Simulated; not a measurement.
# Axial (c/a) deformation path in CaMg$_{2}$N$_{2}$

Theory: DFT PBEsol, scalar-relativistic, plane waves, PAW. The runs took a 420 eV cutoff, a Γ-centred 12×12×6 mesh and Gaussian smearing (0.05 eV). No spin polarisation. Energies are free energies at this smearing, counted from the undisturbed cell; pressure is positive in compression.

The starting cell (as given, not relaxed at this level; it stands at -0.8 GPa, and it needn't be the usual structure):

```yaml
crystal:
  lattice:
    - [3.53666, 0.00000, 0.00000]
    - [-1.76833, 3.06284, 0.00000]
    - [0.00000, 0.00000, 6.05851]
  atoms:
    - { symbol: Ca, position: [0.00000, 0.00000, 0.50000] }
    - { symbol: Mg, position: [0.33333, 0.66667, 0.85991] }
    - { symbol: Mg, position: [0.66667, 0.33333, 0.14009] }
    - { symbol: N, position: [0.33333, 0.66667, 0.23251] }
    - { symbol: N, position: [0.66667, 0.33333, 0.76749] }
```

At fixed volume and fractional coordinates, lengths along (0.000, 0.000, 1.000) are scaled against those across it; ρ is that ratio over its starting value.

| ρ | ΔE (meV/atom) |
| --- | --- |
| 0.800 | 186.5 |
| 0.850 | 99.6 |
| 0.920 | 26.9 |
| 0.960 | 6.6 |
| 1.000 | 0.0 |
| 1.050 | 9.2 |
| 1.100 | 36.2 |
| 1.200 | 138.4 |
| 1.300 | 297.0 |

Q: Predict the gap on the mesh (eV) at each point.

A:
| ρ | gap on the mesh (eV) |
| --- | --- |
| 0.800 | 1.45 |
| 0.850 | 1.68 |
| 0.920 | 1.94 |
| 0.960 | 2.05 |
| 1.000 | 2.10 |
| 1.050 | 1.95 |
| 1.100 | 1.65 |
| 1.200 | 0.87 |
| 1.300 | 0.00 |
Where the gap reads zero the k-mesh, chosen for the insulator, is on the coarse side.

Timing: 9 of the runs behind this (PBEsol single point; inputs of 5 atoms) took 2.8 to 4 s of wall time each (median 3 s), on one thread (processor not recorded). The program was a development build.
